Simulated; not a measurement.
**Stiffness of compounds in space group Fm-3m**

Theory: DFT, r2SCAN, all-electron LAPW, scalar-relativistic.

All compounds have space group Fm-3m with 2 atoms in the primitive cell. V0, B0 and B0′ come from third-order Birch–Murnaghan fits to pressures at five volumes, with shape and internal coordinates held; prototypes and MP cells needn't be known phases. No run is spin-polarised.

Where a row has no spin, whether a magnetic state lies lower isn't shown here.

No spin–orbit coupling, which matters for the heavy atoms here.

TaC: Ta 4a (0.000 0.000 0.000), C 4b (0.500 0.000 0.000); MP-relaxed cell mp-1086; 13×13×13 mesh, smearing 0.05 eV; no spin
RbH: Rb 4b (0.500 0.000 0.000), H 4a (0.000 0.000 0.000); MP-relaxed cell mp-24721; 8×8×8 mesh, smearing 0.03 eV; no spin
AgBr: Ag 4a (0.000 0.000 0.000), Br 4b (0.500 0.000 0.000); MP-relaxed cell mp-23231; 7×7×7 mesh, smearing 0.02 eV; no spin
LaBi: La 4b (0.500 0.000 0.000), Bi 4a (0.000 0.000 0.000); MP-relaxed cell mp-22926; 11×11×11 mesh, smearing 0.08 eV; no spin
CdS: Cd 4a (0.000 0.000 0.000), S 4b (0.500 0.000 0.000); MP-relaxed cell mp-370; 9×9×9 mesh, smearing 0.02 eV; no spin
CdTe: Cd 4a (0.000 0.000 0.000), Te 4b (0.500 0.000 0.000); MP-relaxed cell mp-2388; 10×10×10 mesh, smearing 0.03 eV; no spin

| compound | V0 (Å³/atom) | B0 (GPa) | B0′ |
| --- | --- | --- | --- |
| TaC | 11.10 | 336 | 4.1 |
| RbH | 27.06 | 12 | 3.9 |
| AgBr | 24.20 | 45 | 5.2 |
| LaBi | ? | 51 | 4.2 |
| CdS | ? | 82 | 4.6 |
| CdTe | ? | 53 | 4.8 |

**Question.** Give the missing entry: row "CdS", column "V0 (Å³/atom)".

**Answer.** 20.27.

**Question.** What belongs in the row "LaBi", column "V0 (Å³/atom)"?

**Answer.** 36.96.

**Question.** What belongs in the row "CdTe", column "V0 (Å³/atom)"?

**Answer.** 28.13.

Run times: 30 timed runs behind this (inputs of 2 atoms) took 8 to 53 s of wall time each (median 16 s), on one thread of Arm Neoverse N1 or Arm Neoverse V1 (where recorded). Launch command of the longest: `dft run input.yaml --threads 1 --pin off --max-ram 2048MiB --backend cpu --events-out ev --progress --plain --runs-dir out`. Some hosts were shared, and the program was a development build.
